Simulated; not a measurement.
# MoP (P-6m2): further runs, part 2 of 2

## 3. Band structure, r2SCAN, spin-orbit coupling, no magnetisation

File input.yaml:

```yaml
crystal:
  lattice:
    - [3.223, 0.0, 0.0]
    - [-1.6115, 2.7911998764, 0.0]
    - [0.0, 0.0, 3.191]
  atoms:
    - { symbol: Mo, position: [0.0, 0.0, 0.0] }
    - { symbol: P, position: [0.3333333333, 0.6666666667, 0.5] }
hamiltonian:
  xc: r2scan
  pseudopotentials: { kind: paw_fr }
magnetization:
  noncollinear: true
  spin_orbit: true
kpoints:
  mp_grid: { grid: [7, 7, 6] }
  band_path:
    path:
      - [[0.0, 0.0, 0.0], [0.5, 0.0, 0.0], [0.3333333333, 0.3333333333, 0.0], [0.0, 0.0, 0.0], [0.0, 0.0, 0.5], [0.5, 0.0, 0.5], [0.3333333333, 0.3333333333, 0.5], [0.0, 0.0, 0.5]]
      - [[0.5, 0.0, 0.5], [0.5, 0.0, 0.0]]
      - [[0.3333333333, 0.3333333333, 0.0], [0.3333333333, 0.3333333333, 0.5]]
    npoints: 14
scf:
  occupations: { method: fermi_dirac, width: 0.05 }
  n_extra_bands: 6
output:
  forces: true
  stress: true
  eigenvalues: true
  fatbands: true
```

Potentials or basis: built-in PAW.

Command:

```
dft run input.yaml --threads 2 --pin off --max-ram 5632MiB --backend cpu --events-out ev --progress --plain --runs-dir out
```

The program printed:

```text
Warning: RAYON_NUM_THREADS=2 ignored (pool sized by the plan → 2); use --threads N
scf.n_extra_bands = 6 over 19 filled bands (N_el = 19.0): the run solves 25 bands
Engine: dft, x86_64-unknown-linux-gnu
Pseudopotentials: kind: paw_fr
Pseudopotential: Mo, paw_fr, valence charge 14, recommended cutoff 500 eV (meta_gga), Mo.paw#standard-fr
Pseudopotential: P, paw_fr, valence charge 5, recommended cutoff 500 eV (meta_gga), P.paw#standard-fr
Functional definition: r2SCAN
  parameter k0 = 0.174
  parameter k1 = 0.065
  parameter a1 = 4.9479
  exchange = r2scan_x(k0 = k0, k1 = k1, a1 = a1)
  correlation = r2scan_c
non-collinear run that drives no moment, with spin-orbit: no starting moment large enough to seed its density (crystal.atoms[].spin), no starting occupations that ask for one, no magnetisation constraint and no magnetic field, so the semilocal B_xc is pinned to zero
Crystal: 2 atoms, lattice volume = 28.706 Å³
Basis set: ecut = 500 eV, 737 PW (Γ), exchange–correlation on 96×96×96 points (64 copies of the dense FFT grid, shifted against one another)
Bands: 25, of which v1, the nominal top of the filled ones, is band 19 counted from 1 (18 counted from 0)
Symmetry: 12 space group operations + 12 with time reversal
Magnetic group: BNS 187.210 (UNI 1440), of the structure as read, at distance tolerance 3.1e-5 Å
k-points: 32 of 294 (time reversal used)
Projection manifold: j_resolved (fully-relativistic pseudo-atomic orbitals)
Non-local potential: Mo, projectors of the file, l = 0: 3, l = 1: 4, l = 2: 4, l = 3: 2
Non-local potential: P, projectors of the file, l = 0: 2, l = 1: 4, l = 2: 4
[... 34 lines left out ...]
  E_nonlocal   = 175.048031
  E_hartree    = 355.873868
  E_xc         = -239.426874
  E_vxc        = -325.117469  (∫ρ·V_xc dr)
  E_paw        = -3787.090579  (= ΣΔE_a)
  E_vpaw       = -152.568823  (= ΣTr[D̂ρ^β])
  E_aug_tail   = 0.000005  (compensation charges beyond the density's cutoff)
  E_vtau       = 20.106251  (kinetic-family band-sum trace: ∫τ·v_τ [+ j·A + Jᵃ·Aᵃ] dr)
  E_ewald      = -1719.999773
  E_core_change = -0.311956  (= ΣΔE_core)
  E_smearing   = -0.007896  (= −TS)
  E_closure    = 0.000000  (closes the sum)
  Σ components = -5722.217502   (vs F -5722.217502, Δ=0.00e0)
--- Forces (eV/Å), atoms counted from 1 ---
  atom   1  Mo     0.00000000    -0.00000000     0.00000000
  atom   2  P      0.00000000    -0.00000000     0.00000000
  max |Σ_I F_I| component: 1.48e-16 eV/Å
--- Stress (GPa, compression-positive) ---
        1.648191       0.000000       0.000000
       -0.000000       1.648191       0.000000
        0.000000       0.000000      -1.137782
  P = ⅓ Tr σ = 0.7195 GPa (7.195 kbar)
--- Band table (eV; the first three rows and the last of 32) ---
  k-point 0: bands = ["-45.8825", "-45.8825", "-20.8631", "-20.8631", "-18.4634", "-18.4634", "-18.3130", "-18.3130", "2.6270", "2.6270", "12.9806", "12.9806", "13.7418", "13.7418", "13.8112", "13.8112", "16.4595", "16.4595", "17.4642", "17.4642", "17.5640", "17.5640", "21.6050", "21.6050", "21.6298"]
  k-point 1: bands = ["-45.8770", "-45.8770", "-20.8858", "-20.8858", "-18.5151", "-18.5151", "-18.3052", "-18.3052", "3.0926", "3.0926", "12.2641", "12.2641", "13.9311", "13.9738", "14.0163", "14.0163", "16.4810", "16.4810", "16.5714", "16.6289", "16.6289", "16.6718", "22.0328", "22.0746", "22.0746"]
  k-point 2: bands = ["-45.8659", "-45.8659", "-20.9345", "-20.9345", "-18.6120", "-18.6120", "-18.2897", "-18.2897", "4.2864", "4.2864", "10.3143", "10.3143", "14.3019", "14.3515", "14.3515", "14.4036", "15.4968", "15.6188", "15.6188", "15.6464", "17.7403", "17.7403", "21.1000", "21.1054", "21.1054"]
  k-point 31: bands = ["-45.8222", "-45.8222", "-21.0524", "-21.0383", "-18.7066", "-18.6960", "-18.5428", "-18.5124", "5.8023", "5.8102", "10.2685", "10.2724", "11.1391", "11.2206", "13.6911", "13.7124", "15.6900", "15.7335", "19.1175", "19.1181", "20.5182", "20.6233", "20.6775", "20.7693", "22.2652"]
```

fatbands.tsv:

```text
# ik	k_distance	band	e_minus_ef	mo0_l0_4S_j1half	mo0_l0_5S_j1half	mo0_l1_4P_j1half	mo0_l1_4P_j3half	mo0_l2_4D_j3half	mo0_l2_4D_j5half	p1_l0_3S_j1half	p1_l1_3P_j1half	p1_l1_3P_j3half
# fermi_ev = 17.182086
# lock_threshold_ev = 1e-12
# [0, 0, 0] at k_distance = 0.000000
# [0.5, 0, 0] at k_distance = 1.125535
# [0.3333333333, 0.3333333333, 0] at k_distance = 1.775363
# [0, 0, 0] at k_distance = 3.075018
# [0, 0, 0.5] at k_distance = 4.059535
# [0.5, 0, 0.5] at k_distance = 5.185070
# [0.3333333333, 0.3333333333, 0.5] at k_distance = 5.834898
# [0, 0, 0.5] at k_distance = 7.134553
# [0.5, 0, 0.5] at k_distance = 7.134553
# [0.5, 0, 0] at k_distance = 8.119070
# [0.3333333333, 0.3333333333, 0] at k_distance = 8.119070
# [0.3333333333, 0.3333333333, 0.5] at k_distance = 9.103587
# jumps = 99 114
# n_points = 129
0	0.000000	0	-63.064620	0.959864	0.035835	0.000000	0.000000	0.000023	0.000036	0.004205	0.000000	0.000000
0	0.000000	1	-63.064620	0.959864	0.035835	0.000000	0.000000	0.000023	0.000036	0.004205	0.000000	0.000000
0	0.000000	2	-38.045155	0.000000	0.000000	0.987818	0.001582	0.000000	0.000001	0.000000	0.009040	0.001472
0	0.000000	3	-38.045155	0.000000	0.000000	0.987818	0.001582	0.000000	0.000001	0.000000	0.009040	0.001472
0	0.000000	4	-35.645492	0.000000	0.000000	0.002237	0.981598	0.000000	0.000000	0.000000	0.000959	0.015126
0	0.000000	5	-35.645492	0.000000	0.000000	0.002237	0.981598	0.000000	0.000000	0.000000	0.000959	0.015126
[... 1877 lines left out ...]
75	5.417151	8	-11.518959	0.000000	0.000000	0.000368	0.000886	0.196028	0.206458	0.587970	0.003897	0.001964
75	5.417151	9	-11.514747	0.000000	0.000000	0.000378	0.000878	0.124056	0.279106	0.587133	0.000150	0.005865
75	5.417151	10	-6.277111	0.003223	0.01
```

Run time: 36 s. Hardware: 2 threads of Intel Xeon at 2.50GHz (Skylake/Cascade Lake), shared host; peak memory 0.5 GiB.

Results:

| Item | Value |
| --- | --- |
| Free energy | -5722.2175 eV |
| Pressure | 0.7 GPa |
| Band gap on the k mesh | none (metal or under the smearing width) |

Levels at the corners of the path, in eV from the Fermi level:
```tsv
point	band 15	band 16	band 17	band 18	band 19	band 20	band 21	band 22
Γ	-3.37	-3.37	-0.72	-0.72	0.28	0.28	0.38	0.38
M	-3.75	-3.75	-1.33	-1.33	-0.40	-0.40	1.93	1.93
K	-3.96	-3.92	-1.57	-1.49	-0.08	0.07	0.88	0.89
Γ	-3.37	-3.37	-0.72	-0.72	0.28	0.28	0.38	0.38
A	-2.81	-2.81	-1.72	-1.72	-1.57	-1.57	1.58	1.58
L	-4.63	-4.63	-1.04	-1.04	1.62	1.62	2.13	2.13
H	-3.42	-3.40	-1.31	-1.26	1.81	1.82	3.56	3.66
A	-2.81	-2.81	-1.72	-1.72	-1.57	-1.57	1.58	1.58
L	-4.63	-4.63	-1.04	-1.04	1.62	1.62	2.13	2.13
M	-3.75	-3.75	-1.33	-1.33	-0.40	-0.40	1.93	1.93
K	-3.96	-3.92	-1.57	-1.49	-0.08	0.07	0.88	0.89
H	-3.42	-3.40	-1.31	-1.26	1.81	1.82	3.56	3.66
```

Caveat: the PAW data sets come from PBE, with cores solved anew for the run's functional, which leaves a small shift of forces and pressure.

## 4. Band structure, LDA, spin-orbit coupling, no magnetisation

Changes to input.yaml since step 3:

```diff
@@ -9,3 +9,3 @@
 hamiltonian:
-  xc: r2scan
+  xc: lda
   pseudopotentials: { kind: paw_fr }
@@ -29,2 +29,2 @@
   eigenvalues: true
-  fatbands: true
+  fatbands: false
```

Command:

```
dft run input.yaml --threads 2 --pin off --max-ram 5632MiB --backend cpu --events-out ev --progress --plain --runs-dir out
```

Run time: 14 s. Hardware: 2 threads of Intel Xeon at 2.50GHz (Skylake/Cascade Lake), shared host; peak memory 0.42 GiB.

Results (log left out):

* Free energy: -5571.5096 eV
* Pressure: -7.3 GPa
* Band gap on the k mesh: none (metal or under the smearing width)

Stress tensor (GPa, compression positive):
```
-6.26  0.00  0.00
 0.00 -6.26  0.00
 0.00  0.00 -9.41
```

Levels at the corners of the path, in eV from the Fermi level:
```
point  band 16  band 17  band 18  band 19  band 20  band 21
    Γ    -3.18    -0.61    -0.61     0.31     0.31     0.41
    M    -3.67    -1.17    -1.17    -0.34    -0.34     1.79
    K    -3.64    -1.48    -1.40    -0.07     0.09     0.72
    Γ    -3.18    -0.61    -0.61     0.31     0.31     0.41
    A    -2.60    -1.67    -1.67    -1.52    -1.52     1.37
    L    -4.34    -0.95    -0.95     1.52     1.52     1.88
    H    -3.12    -1.26    -1.21     1.58     1.59     3.33
    A    -2.60    -1.67    -1.67    -1.52    -1.52     1.37
    L    -4.34    -0.95    -0.95     1.52     1.52     1.88
    M    -3.67    -1.17    -1.17    -0.34    -0.34     1.79
    K    -3.64    -1.48    -1.40    -0.07     0.09     0.72
    H    -3.12    -1.26    -1.21     1.58     1.59     3.33
```

Caveat: the PAW data sets come from PBE, with cores solved anew for the run's functional, which leaves a small shift of forces and pressure.

## 5. Summary

```csv
task,level,spin,cutoff (eV),atoms under strain,points for each segment of the path,gap on the mesh (eV),pressure (GPa)
elastic constants,PBE,off,420,relaxed,-,none,2.6
band structure,r2SCAN,"SOC, no magnetisation",500,-,14,none,0.7
band structure,LDA,"SOC, no magnetisation",420,-,14,none,-7.3
```

Alike in all rows: potentials or basis built-in PAW; cell as given; k mesh 7 × 7 × 6; smearing fermi-dirac 0.05 eV.

The pressure there spans -7.3 GPa (LDA) to 2.6 GPa (PBE); a positive pressure means that this level wants a larger cell, a negative one a smaller.

Caveats: the PAW data sets come from PBE, with cores solved anew for the run's functional, which leaves a small shift of forces and pressure (some runs); elastic constants of metals need much finer meshes, so these are rough (some runs).

Total energies depend on the potentials used, so only differences within one code and one set of settings carry meaning.
